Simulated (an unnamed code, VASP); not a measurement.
**Two plane-wave programs on FePt3**

INCAR

```
  ALGO = Normal
  EDIFF = 1E-6
  ENCUT = 520
  GGA = PS
  ISIF = 2
  ISMEAR = -1
  ISPIN = 2
  LASPH = True
  LCHARG = True
  LELF = True
  LMAXMIX = 4
  LORBIT = 11
  LREAL = False
  LVHAR = True
  LWAVE = False
  MAGMOM = 4 -4 0 0 0 0 0 0
  NBANDS = 52
  NELM = 150
  PREC = Accurate
  SIGMA = 0.05
```

The input KPOINTS:

```
k-points
0
Gamma
  3 6 6
```

File POSCAR:

```
FePt3
1.0
    7.7280000000      0.0000000000      0.0000000000
    0.0000000000      3.8640000000      0.0000000000
    0.0000000000      0.0000000000      3.8640000000
Fe Pt
2 6
Direct
    0.0000000000      0.0000000000      0.0000000000
    0.5000000000      0.0000000000      0.0000000000
    0.0000000000      0.5000000000      0.5000000000
    0.5000000000      0.5000000000      0.5000000000
    0.2500000000      0.0000000000      0.5000000000
    0.7500000000      0.0000000000      0.5000000000
    0.2500000000      0.5000000000      0.0000000000
    0.7500000000      0.5000000000      0.0000000000
```

Input for the unnamed code:

```yaml
crystal:
  lattice:
    - [7.728, 0.0, 0.0]
    - [0.0, 3.864, 0.0]
    - [0.0, 0.0, 3.864]
  atoms:
    - { symbol: Fe, position: [0.0, 0.0, 0.0], spin: 4.0 }
    - { symbol: Fe, position: [0.5, 0.0, 0.0], spin: -4.0 }
    - { symbol: Pt, position: [0.0, 0.5, 0.5] }
    - { symbol: Pt, position: [0.5, 0.5, 0.5] }
    - { symbol: Pt, position: [0.25, 0.0, 0.5] }
    - { symbol: Pt, position: [0.75, 0.0, 0.5] }
    - { symbol: Pt, position: [0.25, 0.5, 0.0] }
    - { symbol: Pt, position: [0.75, 0.5, 0.0] }
magnetization:
  spin_polarized: true
hamiltonian:
  xc: pbesol
  pseudopotentials: { kind: paw }
basis:
  ecutwfc: 420
kpoints:
  mp_grid: { grid: [3, 6, 6] }
scf:
  occupations: { method: fermi_dirac, width: 0.05 }
output:
  forces: true
  stress: true
```

Alike in both runs: task single point; functional PBEsol; k mesh 3 × 6 × 6; occupations fermi-dirac, width 0.05 eV; collinear spin.

|  | VASP | unnamed code |
| --- | --- | --- |
| version | VASP 6.6.1 | unnamed code |
| potentials or method | VASP PAW PBE potentials, release 64 (Fe, Pt) | PAW, plane waves, scalar-relativistic |
| plane-wave cutoff (eV) | 520 | 420 |
| valence electrons in the cell | 76 | 140 |

The unnamed code gave:

| Quantity | Value |
| --- | --- |
| pressure (GPa) | -1.7 |
| largest component of the traceless stress (GPa) | 1.25 |
| net moment per atom (μB) | 0.00 |
| size of the moment on the site where the two differ most (μB) | 3.28 |

Question: Estimate VASP's values.

Answer: Pressure (GPa): -2.2; largest component of the traceless stress (GPa): 1.23; net moment per atom (μB): 0.00; size of the moment on the site where the two differ most (μB): 3.24.

Site moments also hang on the region over which each program counts them. The two sets of potentials don't hold the same shells in valence.

Caveats: the PAW data sets were made with another functional, which shifts forces and pressure a little (VASP). The runs have no spin-orbit coupling, so splittings on Pt are missing.

Time and hardware:

- unnamed code: 39 s of wall time on 2 threads of an Intel Xeon Platinum 8488C (Sapphire Rapids), started by `dft run input.yaml --threads 2 --pin off --max-ram 5120MiB --backend cpu --events-out ev --progress --plain --runs-dir out`.

Each time is that of a single run on a shared host, so it is rough. A run may also have computed things that aren't shown. The unnamed code was a development build.
